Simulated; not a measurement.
**AlIr: the effect of functional**

The system is AlIr.

```
Ir Al
1.0
     2.99455    0.00000    0.00000
     0.00000    2.99455    0.00000
     0.00000    0.00000    2.99455
Ir Al
1 1
Direct
  0.50000 0.50000 0.50000
  0.00000 0.00000 0.00000
```

The cell comes from a database or a generator and needn't be the stable form of this composition.

Alike in all runs:

- Program: an electronic-structure code
- Task: projected density of states
- Potentials or basis: built-in PAW
- k mesh: 5 × 5 × 5
- Occupations: fermi-dirac, width 0.05 eV
- Spin: no spin polarisation

```csv
functional,cutoff,gap on the mesh (eV),pressure (GPa)
LDA,420 eV (not typed: the program's choice for these potentials),1.09,-7.1
PBEsol,420 eV (not typed: the program's choice for these potentials),?,?
r2SCAN,500 eV (not typed: the program's choice for these potentials),1.24,-1.3
HSE06,420 eV (not typed: the program's choice for these potentials),1.54,-3.5
PBE0,420 eV (not typed: the program's choice for these potentials),2.18,-3.4
r2SCAN0,500 eV (not typed: the program's choice for these potentials),2.29,-6.9
```

Question: What does the run with functional PBEsol give?

Answer: gap on the mesh 1.12 eV; pressure -2.1 GPa.

Caveats: odd divisions of the mesh miss points on the zone boundary, where band edges often lie, so the gap on the mesh can be too wide; spin-orbit coupling is left out, which moves the levels of the heavy elements; the PAW data sets come from PBE, with cores solved anew for the run's functional, which leaves a small shift of forces and pressure; the density of states is complete only up to the lowest level of the last band computed; the thresholds are loose for stress (some runs).

A k mesh can miss the band edges.

Runs at the PBE level aren't shown here.

Timing: 6 timed runs behind this (inputs of 2 atoms) needed 0.31 to 4.8 s of wall time each (median 2.1 s), on 2 threads of AMD EPYC 9R45 (Zen 5). Launch command: `dft run input.yaml --threads 2 --pin off --max-ram 5632MiB --backend cpu --events-out ev --progress --plain --runs-dir out`. The hosts were shared, and the program was a development build.
